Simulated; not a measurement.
Ti2O, 3 atoms in the cell. It takes space group P-3m1 (No. 164, trigonal). Conventional cell: a = 2.919 Å, b = 2.919 Å, c = 4.713 Å, α = 90.00°, β = 90.00°, γ = 120.00°. Ti (site symmetry 3m) is surrounded by 3 O at 2.14 Å. Around O (site symmetry -3m) lie 6 Ti at 2.14 Å. 

* Program: an electronic-structure code
* Task: single point
* Functional: HSE06 form with a typed share of exact exchange
* Potentials or basis: built-in PAW
* Cutoff: 420 eV (not typed: the program's choice for these potentials)
* k mesh: 5 × 5 × 3
* Occupations: fermi-dirac, width 0.05 eV
* Spin: no spin polarisation
* Screening (1/Å): 0.2
* Share of exact exchange: 0.2

Hardware: 1 × NVIDIA H100 80GB HBM3 with 2 threads of AMD EPYC 7R13 Processor (Zen 3), on a shared host.

How long does it take, and how much memory?

Run time: 7.9 s on 1 × NVIDIA H100 80GB HBM3 with 2 threads of AMD EPYC 7R13 Processor (Zen 3) (shared host), peak memory 1.6 GiB. Counts: scf iterations 21, plane waves 687, k points 12, bands 19.
